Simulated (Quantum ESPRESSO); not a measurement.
AgI (Iodargyrite):

```
I Ag
1.0
     4.59000    0.00000    0.00000
    -2.29500    3.97506    0.00000
     0.00000    0.00000    7.52000
I Ag
2 2
Direct
  0.33333 0.66667 0.50000
  0.66667 0.33333 0.00000
  0.33333 0.66667 0.13000
  0.66667 0.33333 0.63000
```

Base run:

| Quantity | Value |
| --- | --- |
| Program | Quantum ESPRESSO 7.5 |
| Functional | PBEsol |
| Potentials or basis | SSSP 1.3 efficiency PBE |
| Cutoff | 816 eV |
| Density cutoff | 5987 eV |
| k mesh | 7 × 7 × 4 |
| Occupations | fermi-dirac, width 0.05 eV |
| Spin | no spin polarisation |

Its results: band gap on the k mesh 1.24 eV, direct; pressure -0.6 GPa; largest force 0.084 eV/Å.

Task: The run is repeated on the same cell with these changes: hubbard terms from none to Ag d U = 4 eV. What comes out?

Result: Band gap on the k mesh 1.57 eV, direct; pressure 0.0 GPa; largest force 0.090 eV/Å.

The U term pushes filled and empty states of the shell apart.

Caveats: the potentials were made for another functional, which shifts forces and pressure; spin-orbit coupling is left out, which moves the levels of the heavy elements.

Wall time of the runs with 4 atoms in the input: PBEsol single point, 3 min; PBEsol+U single point, 3.6 min. They ran on 2 MPI ranks of Intel Xeon at 2.5 GHz (Skylake/Cascade Lake). The times give a sense of scale, and aren't a controlled comparison. The hosts were shared with other jobs, which can slow a run.
